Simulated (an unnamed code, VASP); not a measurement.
Two plane-wave programs on SrSnO3

```
Sr Sn O
1.0
     4.11486    0.00000    0.00000
     0.00000    4.11486    0.00000
     0.00000    0.00000    4.11486
Sr Sn O
1 1 3
Direct
  0.50000 0.50000 0.50000
  0.00000 0.00000 0.00000
  0.50000 0.00000 0.00000
  0.00000 0.00000 0.50000
  0.00000 0.50000 0.00000
```

The cell comes from a database or a generator and needn't be the stable form of this composition.

Alike in both runs: task single point; functional PBE; k mesh 4 × 4 × 4; occupations gaussian, width 0.1 eV; no spin polarisation.

|  | VASP | unnamed code |
| --- | --- | --- |
| version | VASP 6.6.1 | unnamed code |
| potentials or method | VASP PAW PBE potentials, release 64 (Sr_sv, Sn_d, O) | scalar-relativistic, plane waves, PAW |
| plane-wave cutoff (eV) | 520 | 420 |
| valence electrons in the cell | 42 | 42 |

|  | VASP | unnamed code | unnamed code less VASP |
| --- | --- | --- | --- |
| gap on the k mesh at the Fermi level (eV) | 0.93 | 0.95 | +0.019 |
| least direct gap on the mesh (eV) | 1.74 | 1.75 | +0.010 |
| pressure (GPa) | -0.4 | -0.9 | -0.52 |

The functional is the same, so the differences come from potentials, cutoffs and numerics.

Caveats: spin-orbit coupling is left out, which moves the levels of the heavy elements. A k mesh can miss the band edges. A hybrid or GW would open this gap; PBE tends to underestimate it.

How long it took:

- unnamed code: 6.3 s of wall time on 1 thread (processor not recorded), started by `dft run input.yaml --threads 1 --pin off --max-ram 1331MiB --backend cpu --events-out ev --progress --plain --runs-dir out`.

Each time is that of a single run on a shared host, so it is rough. A run may also have computed things that aren't shown. The unnamed code was a development build.
